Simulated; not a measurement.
The system is MoN2.

```
Mo N
1.0
     5.36471   -1.86900    0.00000
     5.36471    1.86900    0.00000
    -1.58576    0.00000    3.87321
Mo N
2 4
Direct
  0.61685 0.61685 0.30784
  0.38315 0.38315 0.69216
  0.58500 0.58500 0.84491
  0.41501 0.41501 0.15509
  0.83340 0.83340 0.55653
  0.16659 0.16659 0.44347
```

The cell comes from a database or a generator and needn't be the stable form of this composition.

Below is the output of the program for this cell. Logs are shortened: lines on timing, memory, paths and dates and some standing lists are left out, and cuts for length are marked.

```text
Warning: RAYON_NUM_THREADS=2 ignored (pool sized by the plan → 2); use --threads N
Mo: projections on atomic orbitals take those of the free atom [Ar 3d10] 4s2 4p6 4d5 5s1, of charge +0.00 (hamiltonian.pseudopotentials.projection_atoms); the dataset's partial waves leave at most 6.0e-6 of an orbital's norm unspanned inside its sphere
N: projections on atomic orbitals take those of the free atom [He] 2s2 2p3, of charge +0.00 (hamiltonian.pseudopotentials.projection_atoms); the dataset's partial waves leave at most 9.3e-9 of an orbital's norm unspanned inside its sphere
scf.n_extra_bands = 15 over 24 filled bands (N_el = 48.0): the run solves 39 bands
Engine: dft, aarch64-unknown-linux-gnu
Pseudopotentials: kind: paw
Pseudopotential: Mo, paw, valence charge 14, recommended cutoff 420 eV (normal), Mo.paw
Pseudopotential: N, paw, valence charge 5, recommended cutoff 420 eV (normal), N.paw
Functional definition: PBEsol
  exchange = pbesol_x
  correlation = pbesol_c
Crystal: 6 atoms, lattice volume = 77.671 Å³
Basis set: ecut = 420 eV, 1515 PW (Γ), exchange–correlation on 80×80×60 points (8 copies of the dense FFT grid, shifted against one another)
Bands: 39, of which v1, the nominal top of the filled ones, is band 24 counted from 1 (23 counted from 0)
Symmetry: 4 space group operations
Space group: C2/m (ITA 12), of the structure as read, at distance tolerance 4.3e-5 Å
k-points: 129 of 448
Non-local potential: Mo, projectors of the file, l = 0: 3, l = 1: 2, l = 2: 2, l = 3: 1
Non-local potential: N, projectors of the file, l = 0: 2, l = 1: 2, l = 2: 1
PAW form: soft (Blöchl's): semilocal exchange-correlation on the pseudo side does not see the compensation charge
PAW frozen core: Mo, regenerated for the run's functional, and the local potential with it (the file was generated under x = pbe(κ = 0.804, μ = 0.2195149727645171), c = pbe(β = 0.06672455060314922))
PAW frozen core: N, regenerated for the run's functional, and the local potential with it (the file was generated under x = pbe(κ = 0.804, μ = 0.2195149727645171), c = pbe(β = 0.06672455060314922))
[... 35 lines left out ...]
  E_xc         = -596.033687
  E_vxc        = -751.726557  (∫ρ·V_xc dr)
  E_hubbard    = 7.316607  (on-site DFT+U / exact-exchange correction)
  E_vhub       = 1.650172  (the Hubbard potential's part of the band-sum identity)
  E_paw        = -6773.080840  (= ΣΔE_a)
  E_vpaw       = -361.334310  (= ΣTr[D̂ρ^β])
  E_aug_tail   = 0.000434  (compensation charges beyond the density's cutoff)
  E_ewald      = -3433.970944
  E_core_change = 0.530994  (= ΣΔE_core)
  E_smearing   = -0.010929  (= −TS)
  E_closure    = 0.000000  (closes the sum)
  Σ components = -11301.410087   (vs F -11301.410087, Δ=0.00e0)
--- Forces (eV/Å), atoms counted from 1 ---
  atom   1  Mo     0.11664254     0.00000000    -0.08171042
  atom   2  Mo    -0.11664254     0.00000000     0.08171042
  atom   3  N     -0.51012672     0.00000000     0.28148236
  atom   4  N      0.51012672     0.00000000    -0.28148236
  atom   5  N     -0.16488041     0.00000000     0.27378439
  atom   6  N      0.16488041     0.00000000    -0.27378439
  max |Σ_I F_I| component: 0.00e0 eV/Å
--- Stress (GPa, compression-positive) ---
       -9.124118       0.000000      -0.170401
        0.000000      -9.010976       0.000000
       -0.170401       0.000000      -9.786613
  P = ⅓ Tr σ = -9.3072 GPa (-93.072 kbar)
--- Band table (eV; the first three rows and the last of 129) ---
  k-point 0: bands = ["-52.1617", "-52.0995", "-26.7117", "-26.2659", "-26.2117", "-26.1557", "-26.1404", "-26.1098", "-5.1082", "-3.9607", "-3.5074", "-3.1302", "4.0911", "4.9295", "5.4771", "5.7948", "6.3660", "6.6246", "7.2540", "7.8022", "8.2090", "8.3495", "9.1559", "9.1986", "9.9080", "11.4448", "11.8154", "12.4297", "13.6771", "14.1468", "14.1809", "14.8005", "15.4585", "15.7584", "17.1065", "20.1311", "20.6617", "23.1206", "24.2050"]
  k-point 1: bands = ["-52.1592", "-52.1020", "-26.6970", "-26.2752", "-26.2161", "-26.1686", "-26.1270", "-26.1186", "-4.9987", "-3.8756", "-3.4802", "-3.1297", "4.1137", "4.7667", "5.0770", "5.7167", "6.5290", "6.6073", "7.1575", "7.1936", "8.1285", "8.7931", "9.0835", "9.3039", "9.7591", "11.2207", "11.7526", "12.5329", "14.0139", "14.3145", "14.3428", "14.8148", "15.9286", "16.1562", "17.2652", "19.9754", "20.9818", "22.7219", "23.8139"]
  k-point 2: bands = ["-52.1525", "-52.1085", "-26.6605", "-26.2937", "-26.2358", "-26.1829", "-26.1342", "-26.1116", "-4.7401", "-3.6871", "-3.3984", "-3.1272", "4.0153", "4.5017", "4.7129", "5.5597", "5.6044", "6.5410", "6.8179", "7.1943", "8.0811", "8.8049", "9.1900", "9.3419", "10.0227", "10.7068", "12.2900", "12.6523", "13.8510", "14.4263", "14.5073", "15.8820", "16.6394", "16.7827", "17.7975", "19.9469", "20.9728", "22.6764", "23.2059"]
  k-point 128: bands = ["-52.1564", "-52.1025", "-26.7203", "-26.3229", "-26.1656", "-26.1627", "-26.1313", "-26.1243", "-4.4603", "-3.5186", "-3.3745", "-3.1987", "4.0608", "4.4066", "4.7317", "4.9251", "5.2923", "5.7921", "6.7479", "6.7675", "8.5502", "8.8161", "8.9571", "9.4459", "10.0101", "11.2294", "12.5164", "12.7694", "13.9681", "14.4450", "15.1373", "15.7840", "16.7985", "17.5513", "18.5734", "19.5223", "20.8176", "22.5685", "24.0766"]
Occupation matrices written to <dir>
```

**Question.** What input gives this log?

**Answer.** Projected density of states with PBEsol+U, no spin polarisation. The files as run (others can give the same):

input.yaml
```yaml
crystal:
  lattice:
    - [5.364707, -1.869004, 0.0]
    - [5.364707, 1.869004, 0.0]
    - [-1.585762, 0.0, 3.873205]
  atoms:
    - { symbol: Mo, position: [0.616846, 0.616846, 0.307843] }
    - { symbol: Mo, position: [0.383154, 0.383154, 0.692157] }
    - { symbol: "N", position: [0.584995, 0.584995, 0.844912] }
    - { symbol: "N", position: [0.415005, 0.415005, 0.155088] }
    - { symbol: "N", position: [0.833405, 0.833405, 0.55653] }
    - { symbol: "N", position: [0.166595, 0.166595, 0.44347] }
hamiltonian:
  xc: pbesol
  pseudopotentials: { kind: paw }
  hubbard: { sites: [{ species: Mo, l: d, u_eff: 3.0 }] }
kpoints:
  mp_grid: { grid: [8, 8, 7] }
scf:
  occupations: { method: fermi_dirac, width: 0.05 }
  n_extra_bands: 15
output:
  forces: true
  stress: true
  eigenvalues: true
  dos: { projected: true, de: 0.05, nscf_kmesh: { grid: [12, 12, 11] } }
```

Potentials or basis: built-in PAW.
Command:
```console
$ dft run input.yaml --threads 2 --pin off --max-ram 5632MiB --backend cpu --events-out ev --progress --plain --runs-dir out
```

Caveat: the pressure holds a Pulay correction of +0.5 GPa for the finite cutoff; U without spin polarisation on a metal has little footing; the PAW data sets come from PBE, with cores solved anew for the run's functional, which leaves a small shift of forces and pressure.

Timing: the run behind this (6 atoms in its input) took 45 s (wall time) on 2 threads of Arm Neoverse V1, with a peak memory of 1.2 GiB. The host was shared with other jobs. The program was a development build.
